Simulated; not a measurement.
# LaCoO3: is there a lower state than plain starts find?

Aim: test whether LaCoO3 has a self-consistent state below the best one that plain SCF starts reached, by the runs listed below. System: LaCoO3, its deposited structure (space group Pm-3m, primitive cell doubled); the cell holds 10 atoms. Source: COD entry 4124852.

Method: DFT PBE, PAW, plane waves, scalar-relativistic.

### 1 The system as given

It takes space group Pm-3m (No. 221, cubic). Conventional cell: a = 3.820 Å, b = 3.820 Å, c = 3.820 Å, α = 90.00°, β = 90.00°, γ = 90.00°. La (site symmetry m-3m) has 12 O at 2.70 Å as nearest neighbours. Around Co (site symmetry m-3m) lie 6 O at 1.91 Å. O (site symmetry 4/mmm) is surrounded by 2 Co at 1.91 Å and 4 La at 2.70 Å.

As a file:

```
CELL_PARAMETERS angstrom
7.64000 0.00000 0.00000
0.00000 3.82000 0.00000
0.00000 0.00000 3.82000
ATOMIC_POSITIONS crystal
La 0.00000 0.00000 0.00000
La 0.50000 0.00000 0.00000
Co 0.25000 0.50000 0.50000
Co 0.75000 0.50000 0.50000
O 0.25000 0.50000 0.00000
O 0.75000 0.50000 0.00000
O 0.00000 0.50000 0.50000
O 0.50000 0.50000 0.50000
O 0.25000 0.00000 0.50000
O 0.75000 0.00000 0.50000
```

In tables a label like O10 counts atoms in the order of input.yaml; a structure file may count by element.

Known so far: 9 plain starts ended in 3 states. The lowest came from “parallel moments scaled by 0.2, plain SCF [Co3 0.60, Co4 0.60 μB]”: ferromagnetic, site moments Co3 0.93, Co4 0.93 μB, total 2.05 μB per cell, no gap on the k-mesh, free energy -26164.1059 eV.

Runs to come: parallel moments, default search for lower states; opposed moments +-, default search for lower states; the moments typed in its input, symmetry off, plain SCF; the moments typed in its input, standard search for lower states.

A plain SCF has the search for lower states switched off and ends at the first converged state. The default search lets the program follow hints of a lower state (another filling of open shells, a soft direction), where it sees any. The standard and full searches may also try other magnetic orders and fillings, and need not reach the lowest state. With a search on, the program may also reshape the start on open shells. 

Site moments are integrals over atomic spheres and don't add up to the total.

### 2 Parallel moments, default search for lower states

Input file input.yaml:

```yaml
crystal:
  lattice:
    - [7.64, 0.0, 0.0]
    - [0.0, 3.82, 0.0]
    - [0.0, 0.0, 3.82]
  atoms:
    - { symbol: La, position: [0.0, 0.0, 0.0] }
    - { symbol: La, position: [0.5, 0.0, 0.0] }
    - { symbol: Co, position: [0.25, 0.5, 0.5], spin: 3.0 }
    - { symbol: Co, position: [0.75, 0.5, 0.5], spin: 3.0 }
    - { symbol: O, position: [0.25, 0.5, 0.0] }
    - { symbol: O, position: [0.75, 0.5, 0.0] }
    - { symbol: O, position: [0.0, 0.5, 0.5] }
    - { symbol: O, position: [0.5, 0.5, 0.5] }
    - { symbol: O, position: [0.25, 0.0, 0.5] }
    - { symbol: O, position: [0.75, 0.0, 0.5] }
magnetization:
  spin_polarized: true
hamiltonian:
  xc: pbe
  pseudopotentials: { kind: paw }
basis:
  ecutwfc: 420
kpoints:
  mp_grid: { grid: [3, 5, 5] }
scf:
  occupations: { method: fermi_dirac, width: 0.02 }
output:
  forces: true
  stress: true
```

The run is started by

```console
dft run input.yaml --threads 4 --pin off --max-ram 9216MiB --backend cpu --events-out ev --progress --plain --runs-dir out
```

The program printed, shortened:

```text
[...]
Pseudopotentials: kind: paw
Pseudopotential: La, paw, valence charge 11, recommended cutoff 420 eV (normal), La.paw
Pseudopotential: Co, paw, valence charge 17, recommended cutoff 420 eV (normal), Co.paw
Pseudopotential: O, paw, valence charge 6, recommended cutoff 420 eV (normal), O.paw
Functional definition: PBE
[...]
Crystal: 10 atoms, lattice volume = 111.486 Å³
Basis set: ecut = 420 eV, 2153 PW (Γ), exchange–correlation on 108×54×54 points (8 copies of the dense FFT grid, shifted against one another)
Bands: 59, of which v1, the nominal top of the filled ones, is band 46 counted from 1 (45 counted from 0)
Symmetry: 32 space group operations
Space group: Pm-3m (ITA 221), of the structure as read, at distance tolerance 4.8e-5 Å
Magnetic group: BNS 221.92 (UNI 1594), of the structure as read, at distance tolerance 4.8e-5 Å
k-points: 12 of 75
[...]
Starting moments: Σ|m| = 6 μB on 2 of 10 sites
[...]
SCF iter   1: F=—  HF=-26162.226307 eV  |F-HF|=—  |Δ(HF+E_count)|=         —  Δρ=7.60e-2 (↑5.37e-2 ↓7.60e-2)  dr2=3.78e0  dr2_m=3.13e0  M=3.945 μB ∫|m|=4.072 μB  β_m=0.30  ethr=3.10e-3  ⟨swp⟩=3.2  Hψ=5091  notcnv=0
[...]
spin=Collinear: Kerker preconditioning applied to the charge; magnetization (m = ρ↑ − ρ↓) channel mixes plain (no charge-response kernel on spin).
[...]
Starting moments: Σ|m| = 6 μB on 2 of 10 sites; this step starts from the density that it was given
[...]
[... 1 line as in an earlier run ...]
[...]
SCF iter   4: F=-26164.105960 eV  HF=-26164.105960 eV  |F-HF|=5.87e-9  |Δ(HF+E_count)|=   2.86e-7  Δρ=2.40e-6 (↑1.73e-6 ↓2.40e-6)  dr2=7.86e-9  dr2_m=1.22e-9  M=2.053 μB ∫|m|=2.295 μB  ethr=1.09e-10  ⟨swp⟩=2.2  Hψ=6051  notcnv=0
an SCF along what the orbitals of the run's state read of its open shells (or to have them read: on a GPU, or by another smearing), with 24 of the crystal's symmetry operations given up (18 k-points in place of 12), reached no lower state that the run goes on to. This is no proof of a minimum
SCF converged after 17 iterations
Magnetization: 2.0531 μB (47.0266 up, 44.9734 down)
Absolute magnetization: 2.3083 μB (∫|ρ↑−ρ↓|, with the PAW one-centre terms)
Spin contamination: 0.0376 ħ² per cell (⟨S²⟩ above its minimum at these occupations)
[...]
Free energy (F): -26164.105945 eV
[...]
E sigma→0 (E₀):  -26164.098037 eV
Entropy (-TS):   -0.015816 eV (-1.582 meV/atom)
Fermi energy:    14.011014 eV
[... 32 lines left out: energy terms, forces, stress ...]
```

It took 24 s on 4 threads of Arm Neoverse V2, shared host; peak memory 1.1 GiB.

This is the state of step 1 again (ferromagnetic), after 21 iterations.

### 3 Opposed moments +-, default search for lower states

input.yaml, as its differences from that of step 2:

```diff
@@ -9,3 +9,3 @@
     - { symbol: Co, position: [0.25, 0.5, 0.5], spin: 3.0 }
-    - { symbol: Co, position: [0.75, 0.5, 0.5], spin: 3.0 }
+    - { symbol: Co, position: [0.75, 0.5, 0.5], spin: -3.0 }
     - { symbol: O, position: [0.25, 0.5, 0.0] }
```

The run is started by

```console
dft run input.yaml --threads 4 --pin off --max-ram 9216MiB --backend cpu --events-out ev --progress --plain --runs-dir out
```

The program printed, shortened:

```text
[... 13 lines as in an earlier run ...]
Symmetry: 16 space group operations
Space group: P4/mmm (ITA 123), of the structure as read, at distance tolerance 4.8e-5 Å
Magnetic group: BNS 123.348 (UNI 1008), of the structure as read, at distance tolerance 4.8e-5 Å
[... 9 lines as in an earlier run ...]
Starting moments: Σ|m| = 6 μB on 2 of 10 sites
Starting magnetic order: antiferromagnet; a translation exchanges its spin sublattices: spin-degenerate at every k-point
[... 2 lines as in an earlier run ...]
spin-down is spin-up translated by (0.5, 0, 0): one eigenproblem is solved per k-point and the antiferromagnetic symmetry of the starting moments is kept exactly by this SCF (crystal.symmetry.spin_inversion_symmetry: false solves both channels; [...]
Absolute magnetization: 2.0231 μB (∫|ρ↑−ρ↓|, with the PAW one-centre terms)
Spin contamination: 0.8070 ħ² per cell (⟨S²⟩ above its minimum at these occupations)
[...]
Free energy (F): -26164.032003 eV
[...]
E sigma→0 (E₀):  -26164.026611 eV
Entropy (-TS):   -0.010783 eV (-1.078 meV/atom)
Fermi energy:    13.999359 eV
[...]
--- Forces (eV/Å), atoms counted from 1 ---
  atom   1  La    -0.00000000     0.00000000     0.00000000
  atom   2  La     0.00000000    -0.00000000     0.00000000
  atom   3  Co    -0.00000000     0.00000000     0.00000000
  atom   4  Co     0.00000000     0.00000000     0.00000000
  atom   5  O      0.00000000     0.00000000     0.00000000
  atom   6  O      0.00000000     0.00000000     0.00000000
  atom   7  O     -0.00000000     0.00000000     0.00000000
  atom   8  O      0.00000000    -0.00000000     0.00000000
[...]
--- Stress (GPa, compression-positive) ---
        2.043495      -0.000000       0.000000
       -0.000000       0.085156       0.000000
        0.000000       0.000000       0.085156
  P = ⅓ Tr σ = 0.7379 GPa (7.379 kbar)
```

Wall time 4.9 s (4 threads of Arm Neoverse V2, shared host); peak memory 0.58 GiB.

The state reached is antiferromagnetic (magnetic neighbours of Co3 with a moment over 0.3 of its own that point the other way: 2 of 6 at 3.82 Å, 8 of 12 at 5.40 Å), site moments Co3 0.83, Co4 -0.83 μB, total 0.00 μB per cell, no gap on the k-mesh. Against step 1, the lowest until now, it is 7.4 meV/atom higher.

### 4 The moments typed in its input, symmetry off, plain SCF

input.yaml, as its differences from that of step 3:

```diff
@@ -8,4 +8,4 @@
     - { symbol: La, position: [0.5, 0.0, 0.0] }
-    - { symbol: Co, position: [0.25, 0.5, 0.5], spin: 3.0 }
-    - { symbol: Co, position: [0.75, 0.5, 0.5], spin: -3.0 }
+    - { symbol: Co, position: [0.25, 0.5, 0.5], spin: 0.6 }
+    - { symbol: Co, position: [0.75, 0.5, 0.5], spin: 0.6 }
     - { symbol: O, position: [0.25, 0.5, 0.0] }
@@ -16,2 +16,3 @@
     - { symbol: O, position: [0.75, 0.0, 0.5] }
+  symmetry: { detect: false, time_reversal: true }
 magnetization:
@@ -27,2 +28,3 @@
   occupations: { method: fermi_dirac, width: 0.02 }
+  lower_state_search: "off"
 output:
@@ -30 +32,5 @@
   stress: true
+  write_density: true
+  write_potential: true
+  elf: true
+  volumetric_format: npy
```

The run is started by

```console
dft run input.yaml --threads 4 --pin off --max-ram 9216MiB --backend cpu --events-out ev --progress --plain --runs-dir out
```

The program printed, shortened:

```text
[... 12 lines as in an earlier run ...]
Bands: 57, of which v1, the nominal top of the filled ones, is band 46 counted from 1 (45 counted from 0)
Symmetry: 1 space group operations
k-points: 38 of 75 (time reversal used)
[... 8 lines as in an earlier run ...]
Starting moments: Σ|m| = 1.2 μB on 2 of 10 sites
[... 2 lines as in an earlier run ...]
SCF iter   1: F=—  HF=-26166.613760 eV  |F-HF|=—  |Δ(HF+E_count)|=         —  Δρ=9.40e-2 (↑9.40e-2 ↓9.10e-2)  dr2=2.81e1  dr2_m=9.87e-2  M=1.835 μB ∫|m|=1.835 μB  β_m=1.00  ethr=3.10e-3  ⟨swp⟩=3.7  Hψ=15699  notcnv=0
[...]
[... 1 line as in an earlier run ...]
[...]
spin-set hold released at iteration 12 (site moments contracting): the magnetisation degrees of freedom join the quasi-Newton model from the next iteration; the mixer history was flushed
[...]
On the way to this state 5 readings of the dielectric operator 1 − χ₀K were negative, and no later reading has overturned them. They rest on up to 7 mixing steps. No verdict is claimed: that takes 4 readings by which the close or the pass can be judged, each of them negative. [...]
SCF converged after 51 iterations
Stability not told: the lowest value that the SCF's own minimisation read on its close, -7.3e-3 (residual 6.4e-3), is negative, and the SCF did not go on along it: a lower state can lie there
Magnetization: 2.0531 μB (47.0266 up, 44.9734 down)
Absolute magnetization: 2.3084 μB (∫|ρ↑−ρ↓|, with the PAW one-centre terms)
Spin contamination: 0.0376 ħ² per cell (⟨S²⟩ above its minimum at these occupations)
[...]
Free energy (F): -26164.105945 eV
[...]
E sigma→0 (E₀):  -26164.098037 eV
Entropy (-TS):   -0.015815 eV (-1.582 meV/atom)
Fermi energy:    14.010994 eV
[... 37 lines left out: energy terms, forces, stress, bands ...]
```

Wall time 2.3 min (4 threads of Arm Neoverse V2, shared host); peak memory 1.5 GiB.

Nothing new: the 51 iterations lead to the state found in step 1 (ferromagnetic).

### 5 The moments typed in its input, standard search for lower states

input.yaml, as its differences from that of step 4:

```diff
@@ -16,3 +16,2 @@
     - { symbol: O, position: [0.75, 0.0, 0.5] }
-  symmetry: { detect: false, time_reversal: true }
 magnetization:
@@ -28,3 +27,3 @@
   occupations: { method: fermi_dirac, width: 0.02 }
-  lower_state_search: "off"
+  lower_state_search: standard
 output:
@@ -32,5 +31 @@
   stress: true
-  write_density: true
-  write_potential: true
-  elf: true
-  volumetric_format: npy
```

The run is started by

```console
dft run input.yaml --threads 4 --pin off --max-ram 9216MiB --backend cpu --events-out ev --progress --plain --runs-dir out
```

The program printed, shortened:

```text
the run goes by scf.lower_state_search standard: where its kind and settings allow, a search for a lower-energy state can add stability tests and further SCF calculations, which can take several times, in some runs tens of times, as long as the SCF (see the manual's entry of the key); [...]
[... 25 lines as in an earlier run ...]
Starting moments: Σ|m| = 1.2 μB on 2 of 10 sites
[... 2 lines as in an earlier run ...]
SCF iter   1: F=—  HF=-26161.240435 eV  |F-HF|=—  |Δ(HF+E_count)|=         —  Δρ=5.96e-2 (↑5.96e-2 ↓4.31e-2)  dr2=4.65e0  dr2_m=9.71e-1  M=2.053 μB ∫|m|=2.135 μB  β_m=0.30  ethr=3.10e-3  ⟨swp⟩=3.5  Hψ=5029  notcnv=0
[...]
[... 1 line as in an earlier run ...]
[...]
Symmetry: 8 space group operations
k-points: 18 of 75
[...]
Starting moments: Σ|m| = 1.2 μB on 2 of 10 sites; this step starts from the density that it was given
[...]
an SCF from atoms, with the moment that Hund's first rule gives the d electrons of its PAW file's atom on each transition metal's site whose file has a part-filled d shell, one of which bore under half of it, and that of a half-full f shell on its own, with the run's symmetry operations [...]
at 9 of the mixer's solves, the last at iteration 21, it left a direction of its history that read negative out of its fit and stepped the other way along it
SCF converged after 25 iterations
Magnetization: 2.0531 μB (47.0266 up, 44.9734 down)
Absolute magnetization: 2.3082 μB (∫|ρ↑−ρ↓|, with the PAW one-centre terms)
Spin contamination: 0.0375 ħ² per cell (⟨S²⟩ above its minimum at these occupations)
[...]
Free energy (F): -26164.105945 eV
[...]
E sigma→0 (E₀):  -26164.098034 eV
Entropy (-TS):   -0.015823 eV (-1.582 meV/atom)
Fermi energy:    14.011030 eV
[... 32 lines left out: energy terms, forces, stress ...]
```

Run time: 32 s. Hardware: 4 threads of Arm Neoverse V2, shared host; peak memory 1 GiB.

The run ends in the same state as step 1 (ferromagnetic); it took 57 iterations.

### 6 Comparing the starts

| step | iterations | state | moments of Co3 Co4 (μB) | total (μB) | gap (eV) | pressure (GPa) | above lowest (meV/atom) |
| --- | --- | --- | --- | --- | --- | --- | --- |
| 1 | 43 | 1 | 0.93 0.93 | 2.05 | none | 0.8 | 0.0 |
| 2 | 21 | 1 | 0.93 0.93 | 2.05 | none | 0.8 | 0.0 |
| 3 | 13 | 2 | 0.83 -0.83 | 0.00 | none | 0.7 | 7.4 |
| 4 | 51 | 1 | 0.93 0.93 | 2.05 | none | 0.8 | 0.0 |
| 5 | 57 | 1 | 0.93 0.93 | 2.05 | none | 0.8 | 0.0 |

States are numbered from the lowest. Starts by step: 2 parallel moments, default search for lower states; 3 opposed moments +-, default search for lower states; 4 the moments typed in its input, symmetry off, plain SCF; 5 the moments typed in its input, standard search for lower states. Step 1 is the best of the earlier plain starts.

The 4 runs of this session took 3.3 min in all, from 4.9 s to 2.3 min each.

Decimal logarithm of the largest residual (eV) by iteration, counted through all cycles of a run:

| iteration | step 2 | step 3 | step 4 | step 5 |
| --- | --- | --- | --- | --- |
| 1 | 0.6 | 1.0 | 1.4 | 0.7 |
| 2 | 0.2 | 0.7 | 0.7 | 0.0 |
| 3 | 0.5 | 0.5 | -0.2 | -0.3 |
| 4 | -0.2 | -0.8 | -0.8 | -1.4 |
| 5 | -0.3 | -1.8 | -0.5 | -1.7 |
| 6 | -1.5 | -2.3 | -1.0 | -2.1 |
| 11 | -5.5 | -5.5 | -3.2 | -5.2 |
| 16 | -6.9 | - | -3.5 | -4.6 |
| 21 | -8.1 | - | -5.5 | -6.4 |
| 26 | - | - | -6.1 | -8.1 |
| 32 | - | - | -5.5 | -0.2 |
| 37 | - | - | -6.2 | -0.5 |
| 42 | - | - | -6.1 | -1.7 |
| 47 | - | - | -6.4 | -2.7 |
| 52 | - | - | - | -6.3 |
| 57 | - | - | - | -8.2 |

### 7 What came out

```
         quantity                                                      value
  distinct states  2 from 5 converged runs, the best start of step 1 counted
     lowest state                                              ferromagnetic
      its moments                                      Co3 0.93, Co4 0.93 μB
     total moment                                           2.05 μB per cell
gap on the k-mesh                                                       none
         pressure                                                    0.8 GPa
    largest force                                                 0.000 eV/Å
       next state                     antiferromagnetic, 7.4 meV/atom higher
```

In words: Nothing lower turns up: the best plain start stands. Distinct end states: 2, from 5 converged runs. The best antiferromagnetic state lies 7.4 meV/atom above the best ferromagnetic one. The search isn't exhaustive: larger magnetic cells and non-collinear orders weren't tried. The lowest state has no gap; with open d or f shells and no U, that may be the functional's doing and not the compound's.
